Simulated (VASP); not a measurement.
Input of a VASP 6.6.1 run:

The input INCAR:

```
  PREC = Accurate
  ENCUT = 520
  EDIFF = 1E-7
  ISMEAR = -1
  SIGMA = 0.05
  LREAL = False
  LASPH = True
  NELM = 60
  ALGO = Normal
  ISIF = 2
  LWAVE = False
  LCHARG = False
  GGA = PE
  NBANDS = 44
```

The input KPOINTS:

```
Automatic mesh
0
Gamma
  6 6 6
```

The input POSCAR:

```
CaZn5
1.0
    5.3070165992      0.0000000000      0.0000000000
   -2.6535082996      4.5960111932      0.0000000000
    0.0000000000      0.0000000000      4.1944531300
Zn Ca
5 1
Direct
    0.6594320000      0.3378130000      0.0072680000
    0.3245880000      0.6649030000     -0.0032370000
   -0.0023080000      0.5064460000      0.4985600000
    0.5070070000      0.4956320000      0.4969430000
    0.4973150000     -0.0010010000      0.5165160000
   -0.0070910000     -0.0085870000     -0.0054670000
```

Potentials or basis: VASP PAW PBE potentials, release 64 (Zn, Ca_sv).

Run with:

```sh
$ cat potpaw_PBE.64/Zn/POTCAR potpaw_PBE.64/Ca_sv/POTCAR > POTCAR
$ mpirun -np 1 vasp_std > vasp.out
```

**Question.** Predict the largest force.

**Answer.** 0.593 eV/Å.

**Question.** Estimate the pressure.

**Answer.** 3.4 GPa.

**Question.** Predict the band gap on the k mesh.

**Answer.** None (metal or under the smearing width).

Forces in eV/Å, atoms in the order of the input:
```
Zn   0.196 -0.217 -0.132
Zn   0.158 -0.105  0.230
Zn   0.185 -0.097  0.031
Zn  -0.534  0.230  0.117
Zn   0.085 -0.065 -0.332
Ca  -0.089  0.254  0.086
```

The PBE single point behind this (6 atoms in its input) took 9.4 min (wall time) on one MPI rank of AMD EPYC 7R43 (Zen 3). The host was shared, so the time is rough.
